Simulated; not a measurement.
Runs of the program on ZrTiN2. The structure is tetragonal, space group P4/mmm (No. 123). The conventional cell has a = 3.159 Å, b = 3.159 Å, c = 4.460 Å, α = 90.00°, β = 90.00°, γ = 90.00°. Zr (site symmetry 4/mmm) is surrounded by 6 N at 2.23 Å. Ti (site symmetry 4/mmm) is surrounded by 6 N at 2.23 Å. Around N (site symmetry 4/mmm) lie 2 Ti at 2.23 Å and 4 Zr at 2.23 Å. N (site symmetry 4/mmm) is surrounded by 2 Zr at 2.23 Å and 4 Ti at 2.23 Å. The cell comes from a database or a generator and needn't be the stable form of this composition.

```tsv
task	level	spin	U	cell	points for each segment of the path	hubbard projectors	double counting	gap on the mesh (eV)	pressure (GPa)	relaxed volume (Å³/atom)
band structure	PBEsol	off	-	as given	14	-	-	none	-10.1	-
relaxation of cell and atoms	LDA+U	off	Ti d U = 8 eV, Zr d U = 8 eV	relaxed	-	ortho-atomic (the default)	fll (the default)	none	0.0	(b)
relaxation of cell and atoms	LDA+U	off	Ti d U = 5 eV, Zr d U = 5 eV	relaxed	-	ortho-atomic (the default)	fll (the default)	none	0.0	(a)
relaxation of cell and atoms	LDA+U	off	Ti d U = 4 eV, Zr d U = 4 eV	relaxed	-	ortho-atomic (the default)	fll (the default)	none	0.0	10.68
band structure	PBEsol	SOC, no magnetisation	-	as given	14	-	-	none	-10.1	-
relaxation of cell and atoms	LDA+U	off	Ti d U = 3 eV, Zr d U = 3 eV	relaxed	-	ortho-atomic (the default)	fll (the default)	none	0.0	10.62
relaxation of cell and atoms	LDA+U	off	Ti d U = 6 eV, Zr d U = 6 eV	relaxed	-	ortho-atomic (the default)	fll (the default)	none	0.0	10.81
```

Alike in all rows: potentials or basis built-in PAW; k mesh 6 × 6 × 5; cutoff (eV) 420; smearing fermi-dirac 0.05 eV.

Estimate the missing entries.

(a) 10.74; (b) 11.07.

Caveats: the PAW data sets come from PBE, with cores solved anew for the run's functional, which leaves a small shift of forces and pressure; the plane-wave basis is chosen anew once the cell has moved, so the energies of steps on either side of that aren't comparable (some runs); U without spin polarisation on a metal has little footing (some runs).

A k mesh can miss the band edges, and rows without SOC leave out spin-orbit coupling on Zr.

A gap of «none» marks a metal or a gap under the smearing width.

Wall-clock times with 4 atoms in the input: PBEsol band structure, 2.4 s; LDA+U cell relaxation (5 runs), 6.8 to 12 s each; PBEsol band structure with spin-orbit coupling, 23 s. They ran on 2 threads of Arm Neoverse V2. Launch command: `dft run input.yaml --threads 2 --pin off --max-ram 5632MiB --backend cpu --events-out ev --progress --plain --runs-dir out`. Each time covers all that its run computed. The hosts were shared, and the program was a development build.
